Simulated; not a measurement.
ScPt$_{3}$ (Pm-3m): electronic heat capacity and spin susceptibility from the density of states

All numbers below come from DFT PBE, scalar-relativistic, plane waves, PAW.

Cutoff 420 eV; k points 10×10×10 on the computed 4-atom cell (Γ-centred); Gaussian smearing, width 0.10 eV; no spin polarisation.

Relaxed cell: Pm-3m, a = 4.005 Å, b = 4.005 Å, c = 4.005 Å, α = 90.00°, β = 90.00°, γ = 90.00°, 4 atoms in the primitive cell. Whether it is the stable form of this composition wasn't checked.

The density of states at the Fermi level is 3.400 states/eV in the cell of 4 atoms (1 formula unit; both spins, tetrahedra on a 15×15×15 mesh).

What Sommerfeld coefficient and Pauli susceptibility does this give?

Per formula unit N(E_F) = 3.400 states/eV. γ = (π²/3) k_B² N(E_F) N_A = 2.357 mJ/(mol K²) per state/eV, so γ = 8.0 mJ/(mol K²), a mole of formula units. χ_P = μ_B² N(E_F) N_A = 3.23×10⁻⁵ emu/mol per state/eV gives 11.0×10⁻⁵ emu/mol. This is the bare band result: a measured γ of the same phase is as a rule larger by a factor 1 + λ from phonons and spin fluctuations, the spin part of χ is larger by the Stoner factor, and a measured χ also holds orbital and core terms. N(E_F) at one energy is sensitive to the mesh where the density of states has sharp peaks.

Spin-orbit coupling is left out, which matters for the bands of heavy elements.

Cost: 1 run of about 0.68 core-minutes, on Arm Neoverse V1 (shared hosts).